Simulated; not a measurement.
# All-electron card of K$_{2}$Se

```xyz
3
Lattice="0.0000 3.8380 3.8380 3.8380 0.0000 3.8380 3.8380 3.8380 0.0000" Properties=species:S:1:pos:R:3 pbc="T T T"
K     1.9190    1.9190    1.9190
K     5.7570    5.7570    5.7570
Se    0.0000    0.0000    0.0000
```

Atoms are numbered in the order listed.

The cell is COD entry 1011376, as deposited and not checked against the literature; nothing was relaxed.

Methods: DFT, PBE, all-electron LAPW, scalar-relativistic; DFT, PBE, PAW with the program's default frozen-core files, scalar-relativistic.

For LAPW: a Γ-centred 6×6×6 k mesh, Fermi–Dirac smearing of 0.03 eV, basis error target 1 meV/atom, no spin polarisation. PAW takes a cutoff of 420 eV at this cell. The runs share mesh, smearing and spin set-up. Values come from LAPW unless marked.

```yaml
Band_gap: 2.15 eV, indirect from X (0.5, 0, 0.5) to Γ
Volume_per_atom: 37.69 Å³
```

Q: Give the computed value. Pressure at this cell.

A: 0.46 GPa.

Q: Give the computed value. Löwdin charges (with 0.13 e of the cell spilling out of the atomic basis, so their sizes and signs hang on that basis).

A: K1 0.69, Se3 -1.24 e.

Q: Bader charges (from the PAW run): what does the calculation give?

A: K1 +0.75, Se3 -1.50 e.

Q: Smallest direct gap on the path: what does the calculation give?

A: 2.29 eV.

Run times: of two timed runs behind this (inputs of 3 atoms), the shorter took 17 s of wall time and the longer 19 s, on one thread of Arm Neoverse V2. Launch command: `dft run input.yaml --threads 1 --pin off --max-ram 4096MiB --backend cpu --events-out ev --progress --plain --runs-dir out`. The hosts were shared, and the program was a development build.
